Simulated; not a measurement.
**InGaP2: the effect of functional**

The system is InGaP2.

```
CELL_PARAMETERS angstrom
1.99997 1.15468 6.54468
-1.99997 1.15468 6.54468
0.00000 -2.30937 6.54468
ATOMIC_POSITIONS crystal
In 0.49975 0.49975 0.49975
Ga 0.99978 0.99978 0.99978
P 0.37004 0.37004 0.37004
P 0.88043 0.88043 0.88043
```

The cell comes from a database or a generator and needn't be the stable form of this composition.

The cell isn't the ideal one: volume scaled by 0.96.

Alike in all runs:

```yaml
Program: an electronic-structure code
Task: single point
Potentials_or_basis: all-electron LAPW, scalar-relativistic
Cutoff: 259 eV (chosen from the basis error)
Basis_error_allowed: 0.002 eV/atom
k_mesh: 8 × 8 × 8
Occupations: fermi-dirac, width 0.05 eV
Spin: no spin polarisation
```

```csv
functional,gap on the mesh (eV),pressure (GPa),largest force (eV/Å)
LDA,0.58,-1.8,0.07
PBEsol,?,?,?
r2SCAN,1.18,1.1,0.10
```

Question: What does the run with functional PBEsol give?

Answer: gap on the mesh 0.70 eV; pressure 0.2 GPa; largest force 0.10 eV/Å.

Caveats: spin-orbit coupling is left out, which moves the levels of the heavy elements.

A k mesh can miss the band edges.

Runs at the PBE level aren't shown here.

Wall-clock times with 4 atoms in the input: PBEsol single point, 47 s; LDA single point, 52 s; r2SCAN single point, 56 s. They ran on 2 threads of Intel Xeon at 2.7 GHz. This isn't a like-for-like benchmark. The hosts were shared, and the program was a development build.
